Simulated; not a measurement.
TiMo:

```
CELL_PARAMETERS angstrom
1.59357 -2.36042 0.00000
1.59357 2.36042 0.00000
0.00000 0.00000 4.25072
ATOMIC_POSITIONS crystal
Mo 0.00000 0.00000 0.00000
Ti 0.50000 0.50000 0.50000
```

The cell comes from a database or a generator and needn't be the stable form of this composition.

| Quantity | Value |
| --- | --- |
| Program | unnamed code |
| Task | relaxation of cell and atoms |
| Functional | PBEsol |
| Potentials or basis | all-electron LAPW, scalar-relativistic |
| Basis error allowed | 0.001 eV/atom |
| k mesh | 10 × 10 × 6 |
| Occupations | fermi-dirac, width 0.05 eV |
| Spin | no spin polarisation |

At the start: volume 15.99 Å³/atom.

Where does the relaxation end?

Over 8 steps the energy falls by 13.9 meV/atom and the volume is 15.40 Å³/atom (-3.7 %); space group Cmmm (No. 65, to 0.05 Å).

Step by step:
| step | energy change (eV) | largest force (eV/Å) | volume (Å³) |
| --- | --- | --- | --- |
| 1 | 0.0000 | 0.0000 | 31.98 |
| 2 | -0.0272 | 0.0000 | 30.90 |
| 3 | -0.0278 | 0.0000 | 30.76 |
| 4 | -0.0278 | 0.0000 | 30.77 |
| 5 | -0.0279 | 0.0000 | 30.79 |
| 6 | -0.0279 | 0.0000 | 30.79 |
| 7 | -0.0279 | 0.0000 | 30.79 |
| 8 | -0.0279 | 0.0000 | 30.79 |

Final structure:
```
Mo Ti
1.0
     1.57532   -2.30460    0.00000
     1.57532    2.30460    0.00000
     0.00000    0.00000    4.24068
Mo Ti
1 1
Direct
  0.00000 0.00000 0.00000
  0.50000 0.50000 0.50000
```

Cost: the PBEsol cell relaxation behind this (2 atoms in its input) took 4.7 min of wall time on one thread of Intel Xeon at 2.5 GHz (Skylake/Cascade Lake), with a peak memory of 0.55 GiB. Command: `dft run input.yaml --threads 1 --pin off --max-ram 3072MiB --backend cpu --events-out ev --progress --plain --runs-dir out`. The host was shared, so the time is rough. The program was a development build.
